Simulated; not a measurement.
Cs$_{2}$O, DFT, LDA, all-electron PAW with datasets made for the crystal, scalar-relativistic, run on 1 thread of Arm Neoverse V1 on a shared host.

The cell is COD entry 9009127, as deposited and not checked against the literature; nothing was relaxed. The listed cell was then made from it by scaling, straining or moving an atom.

Command: `dft run input.yaml --threads 1 --pin off --max-ram 4096MiB --backend cpu --events-out ev --progress --plain --runs-dir out`

```yaml
crystal:
  lattice:
    - [2.1657921126, 1.2708908535, 6.3467829998]
    - [-2.090206104, 1.2496108625, 6.3255030088]
    - [0.0193639914, -2.425551716, 6.3177139914]
  atoms:
    - { symbol: Cs, position: [0.256, 0.256, 0.256] }
    - { symbol: Cs, position: [0.744, 0.744, 0.744] }
    - { symbol: O, position: [0.0, 0.0, 0.0] }
kpoints:
  mp_grid: { grid: [8, 8, 8] }
scf:
  occupations: { method: fermi_dirac, width: 0.03 }
hamiltonian:
  xc: lda
  pseudopotentials: { kind: all_electron, datasets: crystal }
output:
  forces: true
  stress: true
  eigenvalues: true
  efg: { contact_densities: true }
```

(1) How large is the problem that the program sets up?

(2) Estimate the wall time and the peak memory.

(3) And the same cell and mesh by PAW (frozen-core files), asked for forces, stress, eigenvalues, efg, on the same hardware?

Answers

(1) 260 irreducible k-points, 727 plane waves at Γ, 16 bands.

(2) 75 s of wall time for 12 SCF iterations, with a peak of 1.2 GiB. Times on shared machines scatter by tens of per cent.

(3) 31 s, peak memory 0.62 GiB.
